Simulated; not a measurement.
# MgPd3 (Pm-3m): equation of state

How stiff is MgPd3 in PBE, and what volume does it want? The cell is scaled to several volumes.

Everything below comes from runs of the program. Logs are shortened: lines on timing, memory, paths and dates and some standing lists are left out, and cuts for length are marked.

## 1. Starting point

The structure is cubic, space group Pm-3m (No. 221). Conventional cell: a = 3.936 Å, b = 3.936 Å, c = 3.936 Å, α = 90.00°, β = 90.00°, γ = 90.00°. Pd (site symmetry 4/mmm) is surrounded by 8 Pd at 2.78 Å and 4 Mg at 2.78 Å. Around Mg (site symmetry m-3m) lie 12 Pd at 2.78 Å.

The cell comes from a database or a generator and needn't be the stable form of this composition.

## 2. Single point, PBE, 14.33 Å³/atom (volume scaled by 0.94)

input.yaml

```yaml
crystal:
  lattice:
    - [3.8556832013, 0.0, 0.0]
    - [0.0, 3.8556832013, 0.0]
    - [0.0, 0.0, 3.8556832013]
  atoms:
    - { symbol: Pd, position: [0.5, 0.0, 0.5] }
    - { symbol: Pd, position: [0.5, 0.5, 0.0] }
    - { symbol: Pd, position: [0.0, 0.5, 0.5] }
    - { symbol: Mg, position: [0.0, 0.0, 0.0] }
hamiltonian:
  xc: pbe
  pseudopotentials: { kind: paw }
kpoints:
  mp_grid: { grid: [7, 7, 7] }
scf:
  occupations: { method: fermi_dirac, width: 0.05 }
output:
  forces: true
  stress: true
  eigenvalues: true
```

Potentials or basis: built-in PAW.

On the command line:

```sh
> dft run input.yaml --threads 2 --pin off --max-ram 5120MiB --backend cpu --events-out ev --progress --plain --runs-dir out
```

Log:

```text
Warning: RAYON_NUM_THREADS=2 ignored (pool sized by the plan → 2); use --threads N
Engine: dft, aarch64-unknown-linux-gnu
Pseudopotentials: kind: paw
Pseudopotential: Pd, paw, valence charge 18, recommended cutoff 420 eV (normal), Pd.paw
Pseudopotential: Mg, paw, valence charge 10, recommended cutoff 420 eV (normal), Mg.paw
Functional definition: PBE
  parameter kappa = 0.804
  parameter beta = 0.06672455060314922
  exchange = pbe_x(kappa = kappa, mu = beta*pi^2/3)
  correlation = pbe_c(beta = beta)
Crystal: 4 atoms, lattice volume = 57.320 Å³
Basis set: ecut = 420 eV, 1141 PW (Γ), exchange–correlation on 54×54×54 points (8 copies of the dense FFT grid, shifted against one another)
Bands: 39, of which v1, the nominal top of the filled ones, is band 32 counted from 1 (31 counted from 0)
Symmetry: 48 space group operations
Space group: Pm-3m (ITA 221), of the structure as read, at distance tolerance 3.9e-5 Å
k-points: 20 of 343
Non-local potential: Pd, projectors of the file, l = 0: 2, l = 1: 2, l = 2: 2, l = 3: 1
Non-local potential: Mg, projectors of the file, l = 0: 3, l = 1: 2, l = 2: 1
PAW form: soft (Blöchl's): semilocal exchange-correlation on the pseudo side does not see the compensation charge
PAW one-centre angular grid: Pd, 590 points (default); XC on 64 Gauss nodes
PAW one-centre angular grid: Mg, 110 points (default); XC on 64 Gauss nodes
Initial density: superposition of atomic densities (neutral atoms: chi_scale 0, normalization atom), corrected by the library's trained network
Initial wavefunctions: pseudopotential atomic-orbital guess
Functional: x = pbe(κ = 0.804, μ = 0.2195149727645171), c = pbe(β = 0.06672455060314922)
SCF iter   1: F=—  HF=-22844.048557 eV  |F-HF|=—  |Δ(HF+E_count)|=         —  Δρ=5.25e-3  dr2=4.59e-3  ethr=1.77e-3  ⟨swp⟩=6.2  Hψ=3035  notcnv=0
preconditioner: auto → Kerker (q_TF=auto, 2.779 Å⁻¹)  [metal: Δε(μ)=0.015 eV  Ē_g=8.933 eV  σ=0.050 eV  W_gap=0.08  n_scr=18 (ndim 8)  ℏωp=27.7 eV  f_vac=0.000  D(μ)=4.95/eV (n_scr^D=56)]
SCF iter   2: F=—  HF=-22844.048510 eV  |F-HF|=—  |Δ(HF+E_count)|=   4.70e-5  Δρ=2.60e-3  dr2=9.25e-4  ethr=7.17e-6  ⟨swp⟩=1.3  Hψ=989  notcnv=0  defer=4
SCF iter   3: F=—  HF=-22844.048473 eV  |F-HF|=—  |Δ(HF+E_count)|=   3.74e-5  Δρ=3.86e-4  dr2=5.80e-5  ethr=1.44e-6  ⟨swp⟩=2.2  Hψ=919  notcnv=0  defer=4
SCF iter   4: F=—  HF=-22844.048460 eV  |F-HF|=—  |Δ(HF+E_count)|=   1.28e-5  Δρ=1.12e-4  dr2=1.49e-5  ethr=9.07e-8  ⟨swp⟩=2.0  Hψ=1048  notcnv=0  defer=4
SCF iter   5: F=—  HF=-22844.048456 eV  |F-HF|=—  |Δ(HF+E_count)|=   4.28e-6  Δρ=4.81e-5  dr2=2.62e-6  ethr=2.33e-8  ⟨swp⟩=2.0  Hψ=988  notcnv=0  defer=4
SCF iter   6: F=—  HF=-22844.048455 eV  |F-HF|=—  |Δ(HF+E_count)|=   8.26e-7  Δρ=1.25e-5  dr2=1.06e-7  ethr=4.09e-9  ⟨swp⟩=2.0  Hψ=1129  notcnv=0  defer=4
SCF iter   7: F=-22844.048455 eV  HF=-22844.048455 eV  |F-HF|=2.28e-9  |Δ(HF+E_count)|=   2.29e-8  Δρ=2.42e-6  dr2=4.49e-9  ethr=1.56e-10  ⟨swp⟩=6.9  Hψ=2798  notcnv=0
SCF 1 converged in 7 iterations: F = -22844.048455 eV  dr2 = 4.49e-9
SCF converged after 7 iterations
Free energy (F): -22844.048455 eV
Harris-Foulkes:  -22844.048455 eV  (|F-HF|=2.28e-9)
Internal energy: -22844.010145 eV  (E = F + TS)
E sigma→0 (E₀):  -22844.029300 eV
Entropy (-TS):   -0.038310 eV (-9.578 meV/atom)
Fermi energy:    17.864591 eV
--- Per-component energies (eV) ---
  E_band       = -748.358337
  E_kinetic    = 1627.473878
  E_local      = -6904.139717  (includes V_loc(G=0)·N_el)
  E_nonlocal   = 745.641291
  E_hartree    = 2739.059021
  E_xc         = -539.499457
  E_vxc        = -678.292065  (∫ρ·V_xc dr)
  E_paw        = -11543.533419  (= ΣΔE_a)
  E_vpaw       = -1017.164030  (= ΣTr[D̂ρ^β])
  E_aug_tail   = 0.000612  (compensation charges beyond the density's cutoff)
  E_ewald      = -8969.012353
  E_smearing   = -0.038310  (= −TS)
  E_closure    = -0.000000  (closes the sum)
  Σ components = -22844.048455   (vs F -22844.048455, Δ=0.00e0)
--- Forces (eV/Å), atoms counted from 1 ---
  atom   1  Pd    -0.00000000    -0.00000000     0.00000000
  atom   2  Pd     0.00000000    -0.00000000    -0.00000000
  atom   3  Pd     0.00000000    -0.00000000     0.00000000
  atom   4  Mg     0.00000000     0.00000000     0.00000000
  max |Σ_I F_I| component: 8.80e-29 eV/Å
--- Stress (GPa, compression-positive) ---
       14.128846       0.000000       0.000000
        0.000000      14.128846       0.000000
        0.000000       0.000000      14.128846
  P = ⅓ Tr σ = 14.1288 GPa (141.288 kbar)
--- Band table (eV; the first three rows and the last of 20) ---
  k-point 0: bands = ["-66.2970", "-66.2344", "-66.2344", "-56.9072", "-32.1657", "-32.1657", "-32.1657", "-31.9841", "-31.9841", "-31.9841", "-31.8537", "-31.8537", "-31.8537", "-23.6640", "-23.6640", "-23.6640", "10.2574", "12.1819", "13.1629", "13.1629", "13.1629", "13.2602", "13.2602", "15.9042", "15.9042", "15.9042", "17.0634", "17.0634", "17.7717", "18.1818", "18.1818", "18.1818", "20.4508", "20.4508", "20.4508", "26.3635", "26.3635", "27.9806", "29.8767"]
  k-point 1: bands = ["-66.2943", "-66.2371", "-66.2343", "-56.9072", "-32.1570", "-32.1570", "-32.1514", "-31.9866", "-31.9866", "-31.9847", "-31.8696", "-31.8600", "-31.8600", "-23.6647", "-23.6642", "-23.6642", "10.4986", "12.3312", "13.2251", "13.2704", "13.2788", "13.2788", "13.4410", "15.8126", "15.8224", "15.8224", "16.8750", "17.0666", "17.6104", "17.6188", "17.6188", "18.1823", "19.4485", "21.1771", "21.1771", "26.3132", "26.7636", "28.6117", "29.6075"]
  k-point 2: bands = ["-66.2868", "-66.2445", "-66.2343", "-56.9072", "-32.1345", "-32.1345", "-32.1110", "-31.9947", "-31.9947", "-31.9862", "-31.9136", "-31.8746", "-31.8746", "-23.6663", "-23.6646", "-23.6646", "11.1796", "12.7193", "13.2541", "13.3826", "13.6081", "13.6081", "13.9295", "15.5856", "15.5856", "15.5898", "16.3856", "16.7567", "16.7567", "16.9901", "17.2438", "17.6555", "18.1832", "22.5905", "22.5905", "26.1716", "26.6773", "28.0659", "28.0659"]
  k-point 19: bands = ["-66.2571", "-66.2540", "-66.2540", "-56.9071", "-32.2408", "-32.1383", "-32.1373", "-32.1373", "-31.8867", "-31.8867", "-31.8828", "-31.8630", "-31.8630", "-23.6654", "-23.6651", "-23.6651", "12.2715", "12.9776", "13.1460", "13.1460", "14.7359", "14.7359", "14.8959", "15.5365", "15.9187", "15.9187", "16.2472", "16.2472", "17.1080", "17.1080", "17.4741", "17.8371", "18.7808", "18.8376", "18.8376", "23.7286", "23.7286", "24.3070", "24.9625"]
```

Wall time 1.4 s (2 threads of Arm Neoverse V1, shared host); peak memory 0.32 GiB.

Results:

```
Free energy            : -22844.0485 eV
Pressure               : 14.1 GPa
Band gap on the k mesh : none (metal or under the smearing width)
```

## 3. Single point, PBE, 14.63 Å³/atom (volume scaled by 0.96)

input.yaml, as its differences from that of step 2:

```diff
@@ -2,5 +2,5 @@
   lattice:
-    - [3.8556832013, 0.0, 0.0]
-    - [0.0, 3.8556832013, 0.0]
-    - [0.0, 0.0, 3.8556832013]
+    - [3.8828367945, 0.0, 0.0]
+    - [0.0, 3.8828367945, 0.0]
+    - [0.0, 0.0, 3.8828367945]
   atoms:
```

Potentials or basis: built-in PAW.

On the command line:

```sh
> dft run input.yaml --threads 2 --pin off --max-ram 5120MiB --backend cpu --events-out ev --progress --plain --runs-dir out
```

Wall time 1.3 s (2 threads of Arm Neoverse V1, shared host); peak memory 0.32 GiB.

It converged, with:

```yaml
Free_energy: -22844.1406 eV
Pressure: 10.2 GPa
Band_gap_on_the_k_mesh: none (metal or under the smearing width)
```

## 4. Single point, PBE, 14.94 Å³/atom (volume scaled by 0.98)

input.yaml, as its differences from that of step 3:

```diff
@@ -2,5 +2,5 @@
   lattice:
-    - [3.8828367945, 0.0, 0.0]
-    - [0.0, 3.8828367945, 0.0]
-    - [0.0, 0.0, 3.8828367945]
+    - [3.9096158255, 0.0, 0.0]
+    - [0.0, 3.9096158255, 0.0]
+    - [0.0, 0.0, 3.9096158255]
   atoms:
```

On the command line:

```sh
> dft run input.yaml --threads 2 --pin off --max-ram 5120MiB --backend cpu --events-out ev --progress --plain --runs-dir out
```

It took 1.4 s on 2 threads of Arm Neoverse V1, shared host; peak memory 0.32 GiB.

The run converged. Its results:

```yaml
Free_energy: -22844.2042 eV
Pressure: 6.6 GPa
Band_gap_on_the_k_mesh: none (metal or under the smearing width)
```

## 5. Single point, PBE, 15.24 Å³/atom

input.yaml, as its differences from that of step 4:

```diff
@@ -2,5 +2,5 @@
   lattice:
-    - [3.9096158255, 0.0, 0.0]
-    - [0.0, 3.9096158255, 0.0]
-    - [0.0, 0.0, 3.9096158255]
+    - [3.93603295, 0.0, 0.0]
+    - [0.0, 3.93603295, 0.0]
+    - [0.0, 0.0, 3.93603295]
   atoms:
```

On the command line:

```sh
> dft run input.yaml --threads 2 --pin off --max-ram 5120MiB --backend cpu --events-out ev --progress --plain --runs-dir out
```

It took 1.4 s on 2 threads of Arm Neoverse V1, shared host; peak memory 0.33 GiB.

Results (log left out):

| Item | Value |
| --- | --- |
| Free energy | -22844.2425 eV |
| Pressure | 3.5 GPa |
| Band gap on the k mesh | none (metal or under the smearing width) |

## 6. Single point, PBE, 15.55 Å³/atom (volume scaled by 1.02)

input.yaml, as its differences from that of step 5:

```diff
@@ -2,5 +2,5 @@
   lattice:
-    - [3.93603295, 0.0, 0.0]
-    - [0.0, 3.93603295, 0.0]
-    - [0.0, 0.0, 3.93603295]
+    - [3.962100153, 0.0, 0.0]
+    - [0.0, 3.962100153, 0.0]
+    - [0.0, 0.0, 3.962100153]
   atoms:
```

Potentials or basis: built-in PAW.

On the command line:

```sh
> dft run input.yaml --threads 2 --pin off --max-ram 5120MiB --backend cpu --events-out ev --progress --plain --runs-dir out
```

Run time: 1.5 s. Hardware: 2 threads of Arm Neoverse V1, shared host; peak memory 0.33 GiB.

Results (log left out):

```
Free energy            : -22844.2584 eV
Pressure               : 0.7 GPa
Band gap on the k mesh : none (metal or under the smearing width)
```

## 7. Single point, PBE, 15.85 Å³/atom (volume scaled by 1.04)

input.yaml, as its differences from that of step 6:

```diff
@@ -2,5 +2,5 @@
   lattice:
-    - [3.962100153, 0.0, 0.0]
-    - [0.0, 3.962100153, 0.0]
-    - [0.0, 0.0, 3.962100153]
+    - [3.987828797, 0.0, 0.0]
+    - [0.0, 3.987828797, 0.0]
+    - [0.0, 0.0, 3.987828797]
   atoms:
```

Potentials or basis: built-in PAW.

On the command line:

```sh
> dft run input.yaml --threads 2 --pin off --max-ram 5120MiB --backend cpu --events-out ev --progress --plain --runs-dir out
```

Log:

```text
Warning: RAYON_NUM_THREADS=2 ignored (pool sized by the plan → 2); use --threads N
[... 9 set-up lines as earlier in the session ...]
Crystal: 4 atoms, lattice volume = 63.418 Å³
Basis set: ecut = 420 eV, 1237 PW (Γ), exchange–correlation on 54×54×54 points (8 copies of the dense FFT grid, shifted against one another)
Bands: 39, of which v1, the nominal top of the filled ones, is band 32 counted from 1 (31 counted from 0)
[... 1 set-up line as earlier in the session ...]
Space group: Pm-3m (ITA 221), of the structure as read, at distance tolerance 4.0e-5 Å
k-points: 20 of 343
[... 8 set-up lines as earlier in the session ...]
SCF iter   1: F=—  HF=-22844.254185 eV  |F-HF|=—  |Δ(HF+E_count)|=         —  Δρ=5.15e-3  dr2=4.44e-3  ethr=1.77e-3  ⟨swp⟩=6.2  Hψ=3067  notcnv=0  defer=1
preconditioner: auto → Kerker (q_TF=auto, 2.732 Å⁻¹)  [metal: Δε(μ)=0.009 eV  Ē_g=8.230 eV  σ=0.050 eV  W_gap=0.04  n_scr=26 (ndim 8)  ℏωp=26.4 eV  f_vac=0.000  D(μ)=5.04/eV (n_scr^D=56)]
SCF iter   2: F=—  HF=-22844.254169 eV  |F-HF|=—  |Δ(HF+E_count)|=   1.59e-5  Δρ=2.57e-3  dr2=9.64e-4  ethr=6.94e-6  ⟨swp⟩=1.2  Hψ=975  notcnv=0  defer=5
SCF iter   3: F=—  HF=-22844.254168 eV  |F-HF|=—  |Δ(HF+E_count)|=   8.21e-7  Δρ=3.59e-4  dr2=7.49e-5  ethr=1.51e-6  ⟨swp⟩=1.2  Hψ=755  notcnv=0  defer=5
SCF iter   4: F=—  HF=-22844.254254 eV  |F-HF|=—  |Δ(HF+E_count)|=   8.63e-5  Δρ=1.12e-4  dr2=1.75e-5  ethr=1.17e-7  ⟨swp⟩=2.1  Hψ=948  notcnv=0  defer=5
SCF iter   5: F=—  HF=-22844.254249 eV  |F-HF|=—  |Δ(HF+E_count)|=   5.42e-6  Δρ=2.85e-5  dr2=6.53e-7  ethr=2.74e-8  ⟨swp⟩=2.1  Hψ=1046  notcnv=0  defer=5
SCF iter   6: F=-22844.254249 eV  HF=-22844.254249 eV  |F-HF|=7.01e-8  |Δ(HF+E_count)|=   1.14e-7  Δρ=9.86e-6  dr2=7.75e-8  ethr=1.56e-10  ⟨swp⟩=7.1  Hψ=2968  notcnv=0
SCF 1 converged in 6 iterations: F = -22844.254249 eV  dr2 = 7.75e-8
SCF converged after 6 iterations
Free energy (F): -22844.254249 eV
Harris-Foulkes:  -22844.254249 eV  (|F-HF|=7.01e-8)
Internal energy: -22844.214759 eV  (E = F + TS)
E sigma→0 (E₀):  -22844.234504 eV
Entropy (-TS):   -0.039490 eV (-9.873 meV/atom)
Fermi energy:    15.611636 eV
--- Per-component energies (eV) ---
  E_band       = -874.187251
  E_kinetic    = 1619.688462
  E_local      = -7368.460753  (includes V_loc(G=0)·N_el)
  E_nonlocal   = 746.412964
  E_hartree    = 2909.621830
  E_xc         = -535.776673
  E_vxc        = -673.188126  (∫ρ·V_xc dr)
  E_paw        = -11543.897126  (= ΣΔE_a)
  E_vpaw       = -1017.898614  (= ΣTr[D̂ρ^β])
  E_aug_tail   = 0.000675  (compensation charges beyond the density's cutoff)
  E_ewald      = -8671.804137
  E_smearing   = -0.039490  (= −TS)
  E_closure    = -0.000000  (closes the sum)
  Σ components = -22844.254249   (vs F -22844.254249, Δ=0.00e0)
--- Forces (eV/Å), atoms counted from 1 ---
  atom   1  Pd     0.00000000    -0.00000000    -0.00000000
  atom   2  Pd     0.00000000    -0.00000000    -0.00000000
  atom   3  Pd     0.00000000    -0.00000000    -0.00000000
  atom   4  Mg    -0.00000000     0.00000000     0.00000000
  max |Σ_I F_I| component: 1.03e-28 eV/Å
--- Stress (GPa, compression-positive) ---
       -1.748939       0.000000       0.000000
        0.000000      -1.748939       0.000000
        0.000000       0.000000      -1.748939
  P = ⅓ Tr σ = -1.7489 GPa (-17.489 kbar)
--- Band table (eV; the first three rows and the last of 20) ---
  k-point 0: bands = ["-68.2484", "-68.2092", "-68.2092", "-59.2900", "-34.0715", "-34.0715", "-34.0715", "-33.9506", "-33.9506", "-33.9506", "-33.8539", "-33.8539", "-33.8539", "-26.0453", "-26.0453", "-26.0453", "8.6831", "10.7429", "11.5877", "11.5877", "11.5877", "11.6595", "11.6595", "13.9223", "13.9223", "13.9223", "14.9124", "14.9124", "15.5019", "15.8587", "15.8587", "15.8587", "18.1759", "18.1759", "18.1760", "23.4025", "23.4025", "24.6980", "27.0819"]
  k-point 1: bands = ["-68.2467", "-68.2109", "-68.2092", "-59.2900", "-34.0654", "-34.0654", "-34.0615", "-33.9522", "-33.9522", "-33.9510", "-33.8648", "-33.8583", "-33.8583", "-26.0457", "-26.0454", "-26.0454", "8.9047", "10.8720", "11.6420", "11.6621", "11.6854", "11.6854", "11.8178", "13.8464", "13.8521", "13.8521", "14.7560", "14.9148", "15.3681", "15.3991", "15.3991", "15.8591", "17.1889", "18.8018", "18.8018", "23.3899", "23.8139", "25.3965", "26.7369"]
  k-point 2: bands = ["-68.2420", "-68.2155", "-68.2091", "-59.2900", "-34.0500", "-34.0500", "-34.0337", "-33.9576", "-33.9576", "-33.9518", "-33.8947", "-33.8685", "-33.8685", "-26.0466", "-26.0456", "-26.0456", "9.5363", "11.2030", "11.6228", "11.7792", "11.9628", "11.9628", "12.2447", "13.6518", "13.6518", "13.6612", "14.3448", "14.6648", "14.6648", "14.8495", "15.0634", "15.4949", "15.8598", "20.0829", "20.0829", "23.3575", "23.7629", "25.1952", "25.1952"]
  k-point 19: bands = ["-68.2234", "-68.2215", "-68.2215", "-59.2900", "-34.1171", "-34.0558", "-34.0552", "-34.0552", "-33.8823", "-33.8823", "-33.8802", "-33.8575", "-33.8575", "-26.0462", "-26.0460", "-26.0460", "10.7096", "11.3790", "11.5321", "11.5321", "12.9322", "12.9322", "13.0685", "13.6295", "13.9506", "13.9506", "14.2141", "14.2141", "14.9865", "14.9865", "15.4030", "15.5647", "16.5891", "16.5891", "16.6513", "20.8922", "20.8922", "21.4081", "22.0047"]
```

Wall time 1.5 s (2 threads of Arm Neoverse V1, shared host); peak memory 0.33 GiB.

What came out:

| Item | Value |
| --- | --- |
| Free energy | -22844.2542 eV |
| Pressure | -1.7 GPa |
| Band gap on the k mesh | none (metal or under the smearing width) |

## 8. Single point, PBE, 16.16 Å³/atom (volume scaled by 1.06)

input.yaml, as its differences from that of step 7:

```diff
@@ -2,5 +2,5 @@
   lattice:
-    - [3.987828797, 0.0, 0.0]
-    - [0.0, 3.987828797, 0.0]
-    - [0.0, 0.0, 3.987828797]
+    - [4.0132296653, 0.0, 0.0]
+    - [0.0, 4.0132296653, 0.0]
+    - [0.0, 0.0, 4.0132296653]
   atoms:
```

On the command line:

```sh
> dft run input.yaml --threads 2 --pin off --max-ram 5120MiB --backend cpu --events-out ev --progress --plain --runs-dir out
```

Run time: 1.7 s. Hardware: 2 threads of Arm Neoverse V1, shared host; peak memory 0.33 GiB.

Results (log left out):

* Free energy: -22844.2324 eV
* Pressure: -3.9 GPa
* Band gap on the k mesh: none (metal or under the smearing width)

## 9. Equation of state, PBE

Potentials or basis: built-in PAW.

This step only gathers the single runs of the series.

What came out:

```
Equilibrium volume                      : 15.63 Å³/atom
Bulk modulus                            : 130 GPa
Pressure derivative of the bulk modulus : 5.1
```

Energy against volume, from the lowest point:
```tsv
volume (Å³/atom)	energy (meV/atom)
14.330	52.48
14.635	29.44
14.940	13.53
15.245	3.97
15.549	0.00
15.854	1.03
16.159	6.48
```
